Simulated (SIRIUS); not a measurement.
# CuI (Marshite) (F-43m) in SIRIUS: further runs, part 4 of 5

SIRIUS 7.12.0.

## 8. Equation of state, PBEsol, 29.53 Å³/atom (volume scaled by 1.06)

sirius.json reads:

```json
{
  "control": {
    "processing_unit": "cpu",
    "std_evp_solver_name": "lapack",
    "gen_evp_solver_name": "lapack",
    "verbosity": 2,
    "print_forces": false,
    "ortho_rf": true,
    "use_second_variation": true,
    "rmt_max": 3.0,
    "num_bands_to_print": 24,
    "save_wf": true
  },
  "parameters": {
    "electronic_structure_method": "full_potential_lapwlo",
    "xc_functionals": ["XC_GGA_X_PBE_SOL", "XC_GGA_C_PBE_SOL"],
    "core_relativity": "dirac",
    "valence_relativity": "none",
    "num_fv_states": 31,
    "smearing": "gaussian",
    "smearing_width": 0.0018374661,
    "pw_cutoff": 20,
    "gk_cutoff": 3.79,
    "lmax_apw": 12,
    "lmax_rho": 8,
    "lmax_pot": 8,
    "num_mag_dims": 0,
    "auto_rmt": 0,
    "ngridk": [8, 8, 8],
    "shiftk": [0, 0, 0],
    "num_dft_iter": 80,
    "energy_tol": 1e-07,
    "density_tol": 1e-05,
    "use_symmetry": true
  },
  "settings": {"tol_ne": 1e-10},
  "iterative_solver": {"type": "exact"},
  "mixer": {"type": "anderson", "beta": 0.5, "max_history": 8},
  "unit_cell": {
    "lattice_vectors": [[0.0, 5.8410608158, 5.8410608158], [5.8410608158, 0.0, 5.8410608158], [5.8410608158, 5.8410608158, 0.0]],
    "atom_types": ["Cu", "I"],
    "atom_files": {"Cu": "Cu.json", "I": "I.json"},
    "atoms": {"Cu": [[4.6364344068, 4.6364344068, 4.6364344068]], "I": [[0.0, 0.0, 0.0]]},
    "atom_coordinate_units": "A"
  }
}
```

Cu.json reads:

```json
{
  "name": "copper",
  "symbol": "Cu",
  "number": 29,
  "mass": 63.546,
  "rmin": 1e-06,
  "rmt": 2.32,
  "nrmt": 800,
  "rinf": 15.61,
  "core": "1s2s2p",
  "valence": [
    {"basis": [{"enu": -0.07, "dme": 0, "n": 0, "auto": 0}, {"enu": -0.07, "dme": 1, "n": 0, "auto": 0}]},
    {"l": 0, "n": 1, "basis": [{"enu": 0.03, "dme": 0, "n": 0, "auto": 0}]},
    {"l": 1, "n": 2, "basis": [{"enu": 0.03, "dme": 0, "n": 0, "auto": 0}]},
    {"l": 2, "n": 3, "basis": [{"enu": 0.03, "dme": 0, "n": 0, "auto": 0}]},
    {"l": 3, "n": 4, "basis": [{"enu": 0.03, "dme": 0, "n": 0, "auto": 0}]}
  ],
  "lo": [
    {"l": 0, "basis": [{"enu": 0.03, "dme": 0, "n": 0, "auto": 0}, {"enu": 0.03, "dme": 1, "n": 0, "auto": 0}]},
    {
      "l": 0,
      "basis": [{"enu": -3.9759, "dme": 0, "n": 3, "auto": 1}, {"enu": -3.9759, "dme": 1, "n": 3, "auto": 1}]
    },
    {
      "l": 0,
      "basis": [{"enu": -3.9759, "dme": 1, "n": 3, "auto": 1}, {"enu": 0.03, "dme": 0, "n": 0, "auto": 0}]
    },
    {"l": 0, "basis": [{"enu": 0.03, "dme": 0, "n": 0, "auto": 0}, {"enu": 3.0027, "dme": 0, "n": 0, "auto": 0}]},
    {"l": 1, "basis": [{"enu": 0.03, "dme": 0, "n": 0, "auto": 0}, {"enu": 0.03, "dme": 1, "n": 0, "auto": 0}]},
    {
      "l": 1,
      "basis": [{"enu": -2.4353, "dme": 0, "n": 3, "auto": 1}, {"enu": -2.4353, "dme": 1, "n": 3, "auto": 1}]
    },
    {
      "l": 1,
      "basis": [{"enu": -2.4353, "dme": 1, "n": 3, "auto": 1}, {"enu": 0.03, "dme": 0, "n": 0, "auto": 0}]
    },
    {"l": 1, "basis": [{"enu": 0.03, "dme": 0, "n": 0, "auto": 0}, {"enu": 3.4485, "dme": 0, "n": 0, "auto": 0}]},
    {"l": 2, "basis": [{"enu": 0.03, "dme": 0, "n": 0, "auto": 0}, {"enu": 0.03, "dme": 1, "n": 0, "auto": 0}]},
    {"l": 2, "basis": [{"enu": 0.03, "dme": 1, "n": 0, "auto": 0}, {"enu": 0.03, "dme": 2, "n": 0, "auto": 0}]},
    {"l": 2, "basis": [{"enu": 0.03, "dme": 0, "n": 0, "auto": 0}, {"enu": 2.9283, "dme": 0, "n": 0, "auto": 0}]},
    {"l": 3, "basis": [{"enu": 0.03, "dme": 0, "n": 0, "auto": 0}, {"enu": 0.03, "dme": 1, "n": 0, "auto": 0}]},
    {"l": 3, "basis": [{"enu": 0.03, "dme": 0, "n": 0, "auto": 0}, {"enu": 3.2628, "dme": 0, "n": 0, "auto": 0}]}
  ],
  "free_atom": [... radial grid and density of the free atom, the start of the SCF ...]
}
```

I.json reads:

```json
{
  "name": "iodine",
  "symbol": "I",
  "number": 53,
  "mass": 126.90447,
  "rmin": 1e-06,
  "rmt": 2.46,
  "nrmt": 800,
  "rinf": 13.27,
  "core": "1s2s2p3s3p3d",
  "valence": [
    {"basis": [{"enu": -0.07, "dme": 0, "n": 0, "auto": 0}, {"enu": -0.07, "dme": 1, "n": 0, "auto": 0}]},
    {"l": 0, "n": 1, "basis": [{"enu": -0.1104, "dme": 0, "n": 0, "auto": 0}]},
    {"l": 1, "n": 2, "basis": [{"enu": 0.03, "dme": 0, "n": 0, "auto": 0}]},
    {"l": 2, "n": 3, "basis": [{"enu": 0.03, "dme": 0, "n": 0, "auto": 0}]},
    {"l": 3, "n": 4, "basis": [{"enu": 0.03, "dme": 0, "n": 0, "auto": 0}]}
  ],
  "lo": [
    {
      "l": 0,
      "basis": [{"enu": -0.1104, "dme": 0, "n": 0, "auto": 0}, {"enu": -0.1104, "dme": 1, "n": 0, "auto": 0}]
    },
    {
      "l": 0,
      "basis": [{"enu": -0.1104, "dme": 1, "n": 0, "auto": 0}, {"enu": -0.1104, "dme": 2, "n": 0, "auto": 0}]
    },
    {
      "l": 0,
      "basis": [{"enu": -6.3048, "dme": 0, "n": 4, "auto": 1}, {"enu": -6.3048, "dme": 1, "n": 4, "auto": 1}]
    },
    {
      "l": 0,
      "basis": [{"enu": -0.1104, "dme": 0, "n": 0, "auto": 0}, {"enu": 1.8725, "dme": 0, "n": 0, "auto": 0}]
    },
    {"l": 1, "basis": [{"enu": 0.03, "dme": 0, "n": 0, "auto": 0}, {"enu": 0.03, "dme": 1, "n": 0, "auto": 0}]},
    {
      "l": 1,
      "basis": [{"enu": -4.3767, "dme": 0, "n": 4, "auto": 1}, {"enu": -4.3767, "dme": 1, "n": 4, "auto": 1}]
    },
    {
      "l": 1,
      "basis": [{"enu": -4.3767, "dme": 1, "n": 4, "auto": 1}, {"enu": 0.03, "dme": 0, "n": 0, "auto": 0}]
    },
    {"l": 1, "basis": [{"enu": 0.03, "dme": 0, "n": 0, "auto": 0}, {"enu": 3.0705, "dme": 0, "n": 0, "auto": 0}]},
    {"l": 2, "basis": [{"enu": 0.03, "dme": 0, "n": 0, "auto": 0}, {"enu": 0.03, "dme": 1, "n": 0, "auto": 0}]},
    {
      "l": 2,
      "basis": [{"enu": -1.5562, "dme": 0, "n": 4, "auto": 1}, {"enu": -1.5562, "dme": 1, "n": 4, "auto": 1}]
    },
    {
      "l": 2,
      "basis": [{"enu": -1.5562, "dme": 1, "n": 4, "auto": 1}, {"enu": 0.03, "dme": 0, "n": 0, "auto": 0}]
    },
    {"l": 2, "basis": [{"enu": 0.03, "dme": 0, "n": 0, "auto": 0}, {"enu": 3.4671, "dme": 0, "n": 0, "auto": 0}]},
    {"l": 3, "basis": [{"enu": 0.03, "dme": 0, "n": 0, "auto": 0}, {"enu": 0.03, "dme": 1, "n": 0, "auto": 0}]},
    {"l": 3, "basis": [{"enu": 0.03, "dme": 0, "n": 0, "auto": 0}, {"enu": 2.9053, "dme": 0, "n": 0, "auto": 0}]}
  ],
  "free_atom": [... radial grid and density of the free atom, the start of the SCF ...]
}
```

sirius_start.json reads:

```json
{
  "control": {
    "processing_unit": "cpu",
    "std_evp_solver_name": "lapack",
    "gen_evp_solver_name": "lapack",
    "verbosity": 1,
    "print_forces": false,
    "ortho_rf": true,
    "use_second_variation": true,
    "rmt_max": 3.0,
    "num_bands_to_print": 24,
    "save_wf": false
  },
  "parameters": {
    "electronic_structure_method": "full_potential_lapwlo",
    "xc_functionals": ["XC_LDA_X", "XC_LDA_C_PW"],
    "core_relativity": "dirac",
    "valence_relativity": "none",
    "num_fv_states": 31,
    "smearing": "fermi_dirac",
    "smearing_width": 0.0055123983,
    "pw_cutoff": 20,
    "gk_cutoff": 3.03,
    "lmax_apw": 12,
    "lmax_rho": 8,
    "lmax_pot": 8,
    "num_mag_dims": 0,
    "auto_rmt": 0,
    "ngridk": [3, 3, 3],
    "shiftk": [0, 0, 0],
    "num_dft_iter": 30,
    "energy_tol": 0.01,
    "density_tol": 0.05,
    "use_symmetry": true
  },
  "settings": {"tol_ne": 1e-10},
  "iterative_solver": {"type": "exact"},
  "mixer": {"type": "anderson", "beta": 0.5, "max_history": 8},
  "unit_cell": {
    "lattice_vectors": [[0.0, 5.8410608158, 5.8410608158], [5.8410608158, 0.0, 5.8410608158], [5.8410608158, 5.8410608158, 0.0]],
    "atom_types": ["Cu", "I"],
    "atom_files": {"Cu": "Cu.json", "I": "I.json"},
    "atoms": {"Cu": [[4.6364344068, 4.6364344068, 4.6364344068]], "I": [[0.0, 0.0, 0.0]]},
    "atom_coordinate_units": "A"
  }
}
```

The run is started by

```console
$ OMP_NUM_THREADS=1 sirius.scf --input=sirius_start.json --output=start.json
$ OMP_NUM_THREADS=1 sirius.scf --input=sirius.json --output=output.json --task=1
```

Wall time 1.8 min (1 thread of Arm Neoverse V1, shared host); peak memory 0.63 GiB.

Results (log left out):

```
Free energy                                       : -238500.8033 eV
Band gap on the k mesh                            : 1.83 eV, direct
All electrons inside the program's atomic spheres : I 50.37; Cu 27.96 (radii Cu 2.32, I 2.46 bohr)
```

Caveat: relativity is left out for the valence states, which matters for the heavier elements; spin-orbit coupling is left out, which moves the levels of the heavy elements.

## 9. Equation of state, PBEsol

Potentials or basis: all-electron FP-LAPW (no relativity for the valence), apw+lo standard.

This step only gathers the single runs of the series.

What came out:

- Equilibrium volume: 26.86 Å³/atom
- Bulk modulus: 47 GPa
- Pressure derivative of the bulk modulus: 5.1

Energy against volume, from the lowest point:
| volume (Å³/atom) | energy (meV/atom) |
| --- | --- |
| 26.188 | 2.57 |
| 26.745 | 0.00 |
| 27.302 | 0.99 |
| 27.859 | 4.99 |
| 28.417 | 11.72 |
| 28.974 | 20.85 |
| 29.531 | 32.09 |

Caveat: relativity is left out for the valence states, which matters for the heavier elements; the run has no spin polarisation. The run has no spin-orbit coupling, so splittings on I are missing.

[end of part 4 of 5]
